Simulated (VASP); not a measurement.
# AlAs (F-43m) in VASP: a series of runs

One crystal, AlAs, is run at these levels: HSE03, PBE0, BEEF-vdW, PBE0+TS, PBEsol0; tasks: band structure, optical spectrum.

Everything below comes from runs of VASP 6.6.1. Logs are shortened: lines on timing, memory, paths and dates and some standing lists are left out, and cuts for length are marked.

## 1. Starting point

Symmetry: F-43m, No. 216, cubic system. The conventional cell has a = 5.661 Å, b = 5.661 Å, c = 5.661 Å, α = 90.00°, β = 90.00°, γ = 90.00°. As (site symmetry -43m) is surrounded by 4 Al at 2.45 Å. Al (site symmetry -43m) is surrounded by 4 As at 2.45 Å.

## 2. Band structure, HSE03

Input file POSCAR:

```
AlAs
1.0
    0.0000000000      2.8304000000      2.8304000000
    2.8304000000      0.0000000000      2.8304000000
    2.8304000000      2.8304000000      0.0000000000
As Al
1 1
Direct
    0.7500000000      0.7500000000      0.7500000000
    0.0000000000      0.0000000000      0.0000000000
```

Input file INCAR.step1:

```
  PREC = Accurate
  ENCUT = 520
  EDIFF = 1E-5
  ISMEAR = 0
  SIGMA = 0.02
  LREAL = F
  LASPH = T
  NELM = 80
  ALGO = Normal
  ISIF = 2
  LWAVE = T
  LCHARG = F
  GGA = PE
  KPAR = 4
```

Input file INCAR.step2:

```
  PREC = Accurate
  ENCUT = 520
  EDIFF = 1E-7
  ISMEAR = 0
  SIGMA = 0.02
  LREAL = F
  LASPH = T
  NELM = 80
  ALGO = Normal
  ISIF = 2
  LWAVE = F
  LCHARG = F
  GGA = PE
  LHFCALC = T
  HFSCREEN = 0.3
  PRECFOCK = Fast
  ISTART = 1
  KPAR = 4
```

Input file KPOINTS:

```
Automatic mesh
0
Gamma
  6 6 6
```

Input file KPOINTS_OPT:

```
path GXWKGLUWLK,UX
12
line-mode
reciprocal
 0.0000000000  0.0000000000  0.0000000000  G
 0.5000000000  0.0000000000  0.5000000000  X

 0.5000000000  0.0000000000  0.5000000000  X
 0.5000000000  0.2500000000  0.7500000000  W

 0.5000000000  0.2500000000  0.7500000000  W
 0.3750000000  0.3750000000  0.7500000000  K

 0.3750000000  0.3750000000  0.7500000000  K
 0.0000000000  0.0000000000  0.0000000000  G

 0.0000000000  0.0000000000  0.0000000000  G
 0.5000000000  0.5000000000  0.5000000000  L

 0.5000000000  0.5000000000  0.5000000000  L
 0.6250000000  0.2500000000  0.6250000000  U

 0.6250000000  0.2500000000  0.6250000000  U
 0.5000000000  0.2500000000  0.7500000000  W

 0.5000000000  0.2500000000  0.7500000000  W
 0.5000000000  0.5000000000  0.5000000000  L

 0.5000000000  0.5000000000  0.5000000000  L
 0.3750000000  0.3750000000  0.7500000000  K

 0.6250000000  0.2500000000  0.6250000000  U
 0.5000000000  0.0000000000  0.5000000000  X
```

Potentials or basis: VASP PAW PBE potentials, release 64 (As, Al).

Launch:

```bash
$ cat potpaw_PBE.64/As/POTCAR potpaw_PBE.64/Al/POTCAR > POTCAR
$ cp INCAR.step1 INCAR
$ mpirun -np 4 vasp_std > vasp.out
$ cp INCAR.step2 INCAR
$ mpirun -np 4 vasp_std > vasp.out
```

OUTCAR:

```text
PREC = Accurate
   ENCUT = 520
   EDIFF = 1E-7
   ISMEAR = 0
   LREAL = F
   LASPH = T
   NELM = 80
   ISIF = 2
   GGA = PE
   LHFCALC = T
   HFSCREEN = 0.3
   PRECFOCK = Fast
   ISTART = 1

 ion  position               nearest neighbor table
   1  0.750  0.750  0.750-   2 2.45   2 2.45   2 2.45   2 2.45
   2  0.000  0.000  0.000-   1 2.45   1 2.45   1 2.45   1 2.45

  LATTYP: Found a face centered cubic cell.
 ALAT       =     5.6608000000

  Lattice vectors:

 A1 = (   0.0000000000,   2.8304000000,   2.8304000000)
 A2 = (   2.8304000000,   0.0000000000,   2.8304000000)
 A3 = (   2.8304000000,   2.8304000000,   0.0000000000)

Analysis of symmetry for initial positions (statically):
=====================================================================
 Subroutine PRICEL returns:
 Original cell was already a primitive cell.

 Routine SETGRP: Setting up the symmetry group for a
 face centered cubic supercell.

 Subroutine GETGRP returns: Found 24 space group operations
 (whereof 24 operations were pure point group operations)
 out of a pool of 48 trial point group operations.

The static configuration has the point symmetry T_d .

Analysis of symmetry for dynamics (positions and initial velocities):
=====================================================================
 Subroutine PRICEL returns:
 Original cell was already a primitive cell.

 Routine SETGRP: Setting up the symmetry group for a
 face centered cubic supercell.

 Subroutine GETGRP returns: Found 24 space group operations
 (whereof 24 operations were pure point group operations)
 out of a pool of 48 trial point group operations.

The dynamic configuration has the point symmetry T_d .

 Subroutine INISYM returns: Found 24 space group operations
 (whereof 24 operations are pure point group operations),
 and found     1 'primitive' translations

----------------------------------------------------------------------------------------

                                     Primitive cell

  volume of cell :      45.3496

  direct lattice vectors                    reciprocal lattice vectors
     0.000000000  2.830400000  2.830400000    -0.176653477  0.176653477  0.176653477
     2.830400000  0.000000000  2.830400000     0.176653477 -0.176653477  0.176653477
     2.830400000  2.830400000  0.000000000     0.176653477  0.176653477 -0.176653477

  length of vectors
     4.002790067  4.002790067  4.002790067     0.305972797  0.305972797  0.305972797

  position of ions in fractional coordinates (direct lattice)
     0.750000000  0.750000000  0.750000000
     0.000000000  0.000000000  0.000000000

  ion indices of the primitive-cell ions
   primitive index   ion index
                 1           1
                 2           2

----------------------------------------------------------------------------------------

 KPOINTS: Automatic mesh

Automatic generation of k-mesh.
 Grid dimensions read from file:
 generate k-points for:    6    6    6

 Generating k-lattice:

  Cartesian coordinates                     Fractional coordinates (reciprocal lattice)
    -0.029442246  0.029442246  0.029442246     0.166666667  0.000000000  0.000000000
     0.029442246 -0.029442246  0.029442246     0.000000000  0.166666667  0.000000000
     0.029442246  0.029442246 -0.029442246     0.000000000  0.000000000  0.166666667

  Length of vectors
     0.050995466  0.050995466  0.050995466

  Shift w.r.t. Gamma in fractional coordinates (k-lattice)
     0.000000000  0.000000000  0.000000000

 Subroutine IBZKPT returns following result:
 ===========================================

 Found     16 irreducible k-points:

 Following reciprocal coordinates:
            Coordinates               Weight
  0.000000  0.000000  0.000000      1.000000
  0.166667  0.000000  0.000000      8.000000
  0.333333  0.000000  0.000000      8.000000
  0.500000  0.000000  0.000000      4.000000
  0.166667  0.166667  0.000000      6.000000
  0.333333  0.166667  0.000000     24.000000
[... 8 lines left out ...]
 -0.333333  0.333333  0.166667     24.000000
 -0.333333  0.500000  0.166667     12.000000
   k-points           NKPTS =     16   k-points in BZ     NKDIM =    216   number of bands    NBANDS=      8
   number of dos      NEDOS =    301   number of ions     NIONS =      2
   total plane-waves  NPLWV =  27000
   dimension x,y,z NGX =    30 NGY =   30 NGZ =   30
   dimension x,y,z NGXF=    60 NGYF=   60 NGZF=   60
   ions per type =               1   1
   NGX,Y,Z   is equivalent  to a cutoff of  12.46, 12.46, 12.46 a.u.
   NGXF,Y,Z  is equivalent  to a cutoff of  24.92, 24.92, 24.92 a.u.
 SYSTEM =  unknown system
   PREC   = accura    normal or accurate (medium, high low for compatibility)
   ISTART =      1    job   : 0-new  1-cont  2-samecut
   ICHARG =      0    charge: 1-file 2-atom 10-const
   ISPIN  =      1    spin polarized calculation?
   LNONCOLLINEAR =      F non collinear calculations
   LSORBIT =      F    spin-orbit coupling
   LASPH  =      T    aspherical Exc in radial PAW
   ENCUT  =  520.0 eV  38.22 Ry    6.18 a.u.   7.44  7.44  7.44*2*pi/ulx,y,z
   NELM   =     80;   NELMIN=  2; NELMDL=  0     # of ELM steps
   EDIFF  = 0.1E-06   stopping-criterion for ELM
   LREAL  =      F    real-space projection
   EDIFFG = 0.1E-05   stopping-criterion for IOM
   NSW    =      0    number of steps for IOM
   IBRION =     -1    ionic relax: 0-MD 1-quasi-New 2-CG
   NFREE  =      0    steps in history (QN), initial steepest desc. (CG)
   ISIF   =      2    stress and relaxation
   ISYM   =      3    0-nonsym 1-usesym 2-fastsym
   POTIM  = 0.5000    time-step for ionic-motion
   TEBEG  =    0.0;   TEEND  =   0.0 temperature during run
   PSTRESS=    0.0 pullay stress
   NELECT =       8.0000    total number of electrons
   NUPDOWN=      -1.0000    fix difference up-down
   EMIN   =  10.00;   EMAX   =-10.00  energy-range for DOS
   EFERMI =   0.00;   METHOD = LEGACY
   ISMEAR =     0;   SIGMA  =   0.02  broadening in eV -4-tet -1-fermi 0-gaus
   EFERMI_NEDOS =   21; number of points for ismear=-14 and -15
   IALGO  =     38    algorithm
   IMIX   =      1    mixing-type and parameters
     AMIX     =   0.40;   BMIX     =  1.00
     AMIX_MAG =   1.60;   BMIX_MAG =  1.00
  volume/ion in A,a.u.               =      22.67       153.02
  Fermi-wavevector in a.u.,A,eV,Ry     =   0.918150  1.735052 11.469706  0.843000
  Thomas-Fermi vector in A             =   2.043199
   LORBIT       =      0    0 simple, 1 ext, 2 COOP (PROOUT), +10 PAW based schemes
   GGA     = PE    functional components
   LHFCALC =     T    Hartree Fock is set to
   PRECFOCK=fast      Normal, Fast or Accurate (Low or Medium for compatibility)
   ENCUT4O =  -1.0   cutoff for four orbital integrals eV
   NKREDX  =     1    reduce k-point grid by
   NKREDY  =     1    reduce k-point grid by
   NKREDZ  =     1    reduce k-point grid by
   AEXX    =    0.2500 exact exchange contribution
   HFSCREEN=    0.3000 screening length (either q_TF or 0.3 A-1)
   HFSCREENC=   0.3000 screening length for correlation (either q_TF or 0.3 A-1)
   ENCUTFOCK=  -1.0 apply spherical cutoff to Coloumb kernel
   IVDW    =     0    specifies the selected vdW correction
   LEPSILON=     F    determine dielectric tensor
   LRPA    =     F    only Hartree local field effects (RPA)
 non-spin polarized calculation
 Gauss-broadening in eV      SIGMA  =   0.02
  energy-cutoff  :      520.00
  volume of cell :       45.35
 maximum number of plane-waves:      1243
 NGX is ok and might be reduce to    30
  NGX = 18; NGY = 18; NGZ = 18

 number of electron       8.0000000 magnetization

 Free energy of the ion-electron system (eV)
  ---------------------------------------------------
  ext. energy  EPLUGINS =         0.00000000
  ---------------------------------------------------
  free energy    TOTEN  =       -10.65404783 eV

  energy without entropy =      -10.65404783  energy(sigma->0) =      -10.65404783

 E-fermi :   3.6519     XC(G=0):  -7.6891

 val. band max:        3.5265844678   @ k =   0.0000   0.0000   0.0000
 cond. band min:       5.4562572530   @ k =   0.5000   0.5000   0.0000
 fundamental gap:      1.9296727851
 Fermi energy:         3.6519123740

 k-point     1 :       0.0000    0.0000    0.0000
  band No.  band energies     occupation
      1      -9.4447      2.00000
      2       3.5266      2.00000
      3       3.5266      2.00000
      4       3.5266      2.00000
      5       6.2883      0.00000
      6       8.4815      0.00000
      7       8.4815      0.00000
      8       8.4815      0.00000

 k-point     2 :       0.1667    0.0000    0.0000
  band No.  band energies     occupation
      1      -9.1457      2.00000
      2       1.3437      2.00000
      3       3.2477      2.00000
      4       3.2477      2.00000
      5       7.0209      0.00000
      6       8.9450      0.00000
      7       8.9450      0.00000
      8       9.4379      0.00000

 k-point     3 :       0.3333    0.0000    0.0000
  band No.  band energies     occupation
      1      -8.3863      2.00000
      2      -1.2945      2.00000
      3       2.8147      2.00000
      4       2.8147      2.00000
      5       6.5158      0.00000
      6       9.0782      0.00000
      7       9.0782      0.00000
      8      11.8382      0.00000

 k-point     4 :       0.5000    0.0000    0.0000
  band No.  band energies     occupation
      1      -7.8542      2.00000
      2      -2.4976      2.00000
      3       2.6377      2.00000
      4       2.6377      2.00000
      5       6.2735      0.00000
      6       8.8779      0.00000
      7       8.8779      0.00000
      8      12.0289      0.00000

 k-point     5 :       0.1667    0.1667    0.0000
  band No.  band energies     occupation
      1      -9.0445      2.00000
      2       1.4591      2.00000
      3       2.6970      2.00000
      4       2.6970      2.00000
      5       7.4120      0.00000
      6       8.1755      0.00000
      7       9.8859      0.00000
      8       9.8859      0.00000
[... 89 lines left out ...]
 k-point    14 :       0.5000    0.3333    0.1667
  band No.  band energies     occupation
      1      -7.7955      2.00000
      2      -1.4653      2.00000
      3       0.6280      2.00000
      4       1.7770      2.00000
      5       7.7925      0.00000
      6       8.7712      0.00000
      7       9.3661      0.00000
      8      12.3312      0.00000

 k-point    15 :      -0.3333    0.3333    0.1667
  band No.  band energies     occupation
      1      -7.3880      2.00000
      2      -2.0138      2.00000
      3       0.1430      2.00000
      4       1.3713      2.00000
      5       8.0631      0.00000
      6       8.7987      0.00000
      7      11.0370      0.00000
      8      11.7388      0.00000

 k-point    16 :      -0.3333    0.5000    0.1667
  band No.  band energies     occupation
      1      -7.2055      2.00000
      2      -2.0992      2.00000
      3       0.3862      2.00000
      4       0.6668      2.00000
      5       7.2611      0.00000
      6       8.2664      0.00000
      7      11.5004      0.00000
      8      12.1917      0.00000

------------------------ aborting loop because EDIFF is reached ----------------------------------------

  FORCE on cell =-STRESS in cart. coord.  units (eV):
  Direction    XX          YY          ZZ          XY          YZ          ZX
  --------------------------------------------------------------------------------------
  -------------------------------------------------------------------------------------
  Total        0.2511678      0.2511678      0.2511678      0.0000000     -0.0000000      0.0000000
  in kB        8.8736245      8.8736245      8.8736245      0.0000000     -0.0000000      0.0000000
  external PRESSURE =       8.8736245 kB  Pullay stress =       0.0000000 kB

 VOLUME and BASIS-vectors are now :
 -----------------------------------------------------------------------------
  energy-cutoff  :      520.00
  volume of cell :       45.35
      direct lattice vectors                 reciprocal lattice vectors
     0.000000000  2.830400000  2.830400000    -0.176653477  0.176653477  0.176653477
     2.830400000  0.000000000  2.830400000     0.176653477 -0.176653477  0.176653477
     2.830400000  2.830400000  0.000000000     0.176653477  0.176653477 -0.176653477

 POSITION                                       TOTAL-FORCE (eV/Angst)
 -----------------------------------------------------------------------------------
      4.24560      4.24560      4.24560         0.000000      0.000000      0.000000
      0.00000      0.00000      0.00000        -0.000000     -0.000000     -0.000000
 -----------------------------------------------------------------------------------
    total drift:                                0.000000      0.000000      0.000000

  FREE ENERGIE OF THE ION-ELECTRON SYSTEM (eV)
  ---------------------------------------------------
  free  energy   TOTEN  =       -10.6540478285 eV

  energy  without entropy=      -10.6540478285  energy(sigma->0) =      -10.65404783
```

Run time: 12 min. Hardware: 4 MPI ranks of Intel Xeon Platinum 8488C (Sapphire Rapids), shared host; peak memory 0.35 GiB.

Results:

```
Free energy             : -10.6540 eV
Pressure                : 0.9 GPa
Band gap on the k mesh  : 1.93 eV, indirect (least direct gap 2.76 eV)
Band gap along the path : 1.93 eV, indirect (least direct gap 2.76 eV)
```

Levels at the corners of the path, in eV from the valence-band top:
```tsv
point	band 1	band 2	band 3	band 4	band 5	band 6	band 7	band 8
Γ	-12.97	0.00	0.00	0.00	2.76	4.95	4.95	4.95
X	-10.76	-5.89	-2.34	-2.34	1.93	2.82	11.41	11.41
X	-10.76	-5.89	-2.34	-2.34	1.93	2.82	11.41	11.41
W	-10.72	-5.51	-3.40	-3.00	4.92	6.42	6.51	6.72
W	-10.72	-5.51	-3.40	-3.00	4.92	6.42	6.51	6.72
K	-10.79	-5.60	-3.65	-1.94	2.77	5.64	9.08	9.30
K	-10.79	-5.60	-3.65	-1.94	2.77	5.64	9.08	9.29
Γ	-12.97	0.00	0.00	0.00	2.76	4.95	4.95	4.95
Γ	-12.97	0.00	0.00	0.00	2.76	4.95	4.95	4.95
L	-11.38	-6.02	-0.89	-0.89	2.75	5.35	5.35	8.50
L	-11.38	-6.02	-0.89	-0.89	2.75	5.35	5.35	8.50
U	-10.79	-5.60	-3.65	-1.94	2.77	5.64	9.08	9.32
U	-10.79	-5.60	-3.65	-1.94	2.77	5.64	9.09	9.34
W	-10.72	-5.51	-3.40	-3.00	4.92	6.42	6.51	6.72
W	-10.72	-5.51	-3.40	-3.00	4.92	6.42	6.51	6.72
L	-11.38	-6.02	-0.89	-0.89	2.75	5.35	5.35	8.50
L	-11.38	-6.02	-0.89	-0.89	2.75	5.35	5.35	8.50
K	-10.79	-5.60	-3.65	-1.94	2.77	5.64	9.08	9.28
U	-10.79	-5.60	-3.65	-1.94	2.77	5.64	9.08	9.33
X	-10.76	-5.89	-2.34	-2.34	1.93	2.82	11.41	11.41
```

Caveat: the PAW data sets were made with another functional, which shifts forces and pressure a little.

## 3. Band structure, PBE0

POSCAR is that of step 2.

INCAR.step1 is that of step 2.

Changes to INCAR.step2 since step 2:

```diff
@@ -14,5 +14,6 @@
   LHFCALC = T
-  HFSCREEN = 0.3
+  AEXX = 0.25
   PRECFOCK = Fast
   ISTART = 1
+  HFRCUT = -1
   KPAR = 4
```

KPOINTS is that of step 2.

KPOINTS_OPT is that of step 2.

Potentials or basis: VASP PAW PBE potentials, release 64 (As, Al).

Launch:

```bash
$ cat potpaw_PBE.64/As/POTCAR potpaw_PBE.64/Al/POTCAR > POTCAR
$ cp INCAR.step1 INCAR
$ mpirun -np 4 vasp_std > vasp.out
$ cp INCAR.step2 INCAR
$ mpirun -np 4 vasp_std > vasp.out
```

Run time: 9.6 min. Hardware: 4 MPI ranks of Intel Xeon Platinum 8488C (Sapphire Rapids), shared host; peak memory 0.25 GiB.

It converged, with:

```
Free energy             : -11.8383 eV
Pressure                : 0.6 GPa
Band gap on the k mesh  : 2.75 eV, indirect (least direct gap 3.58 eV)
Band gap along the path : 2.75 eV, indirect (least direct gap 3.58 eV)
```

Levels at the corners of the path, in eV from the valence-band top:
```tsv
point	band 1	band 2	band 3	band 4	band 5	band 6	band 7	band 8
Γ	-13.18	0.00	0.00	0.00	3.58	5.84	5.84	5.84
X	-10.94	-6.06	-2.42	-2.42	2.75	3.66	12.39	12.39
X	-10.94	-6.06	-2.42	-2.42	2.75	3.66	12.39	12.39
W	-10.90	-5.68	-3.53	-3.11	5.80	7.36	7.43	7.63
W	-10.90	-5.68	-3.53	-3.11	5.80	7.36	7.43	7.63
K	-10.98	-5.77	-3.78	-2.00	3.61	6.55	10.04	10.25
K	-10.98	-5.77	-3.78	-2.00	3.61	6.55	10.04	10.24
Γ	-13.18	0.00	0.00	0.00	3.58	5.84	5.84	5.84
Γ	-13.18	0.00	0.00	0.00	3.58	5.84	5.84	5.84
L	-11.57	-6.22	-0.92	-0.92	3.58	6.25	6.25	9.40
L	-11.57	-6.22	-0.92	-0.92	3.58	6.25	6.25	9.40
U	-10.98	-5.77	-3.78	-2.00	3.61	6.55	10.04	10.28
U	-10.98	-5.77	-3.78	-2.00	3.61	6.55	10.05	10.30
W	-10.90	-5.68	-3.53	-3.11	5.80	7.36	7.43	7.63
W	-10.90	-5.68	-3.53	-3.11	5.80	7.36	7.43	7.63
L	-11.57	-6.22	-0.92	-0.92	3.58	6.25	6.25	9.40
L	-11.57	-6.22	-0.92	-0.92	3.58	6.25	6.25	9.40
K	-10.98	-5.77	-3.78	-2.00	3.61	6.55	10.04	10.24
U	-10.98	-5.77	-3.78	-2.00	3.61	6.55	10.04	10.29
X	-10.94	-6.06	-2.42	-2.42	2.75	3.66	12.39	12.39
```

Caveat: the PAW data sets were made with another functional, which shifts forces and pressure a little.

[end of part 1 of 2]
